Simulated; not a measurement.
Runs of the program on CsBr. The structure is cubic, space group Fm-3m (No. 225). Conventional cell: a = 7.322 Å, b = 7.322 Å, c = 7.322 Å, α = 90.00°, β = 90.00°, γ = 90.00°. Cs (site symmetry m-3m) is surrounded by 6 Br at 3.66 Å. Around Br (site symmetry m-3m) lie 6 Cs at 3.66 Å. The cell comes from a database or a generator and needn't be the stable form of this composition.

```csv
level,gap on the mesh (eV),pressure (GPa),relaxed volume (Å³/atom)
PBE+D3(BJ)-ATM,4.39,0.0,48.17
PBE+D4,(a),0.0,48.54
PBE+D3(BJ),4.40,0.0,(b)
PBE,4.27,0.0,(c)
```

Alike in all rows: task relaxation of cell and atoms; potentials or basis built-in PAW; no spin polarisation; cell relaxed; k mesh 6 × 6 × 6; cutoff (eV) 420; smearing fermi-dirac 0.05 eV.

Task: Fill in the values left out.

Result: (a) 4.37; (b) 47.97; (c) 50.42.

Caveats: the plane-wave basis is chosen anew once the cell has moved, so the energies of steps on either side of that aren't comparable; spin-orbit coupling is left out, which moves the levels of the heavy elements.

A k mesh can miss the band edges, and the runs leave out spin-orbit coupling on Br, Cs.

Cost: 4 timed runs behind this (inputs of 2 atoms) took 2.9 to 3.1 s of wall time each, on 2 threads of Arm Neoverse V2. Among them: PBE+D4 cell relaxation, 2.9 s; PBE cell relaxation, 2.9 s; PBE+D3(BJ) cell relaxation, 3.1 s. The times give a sense of scale, and aren't a controlled comparison. The hosts were shared, so the times are rough. The program was a development build.
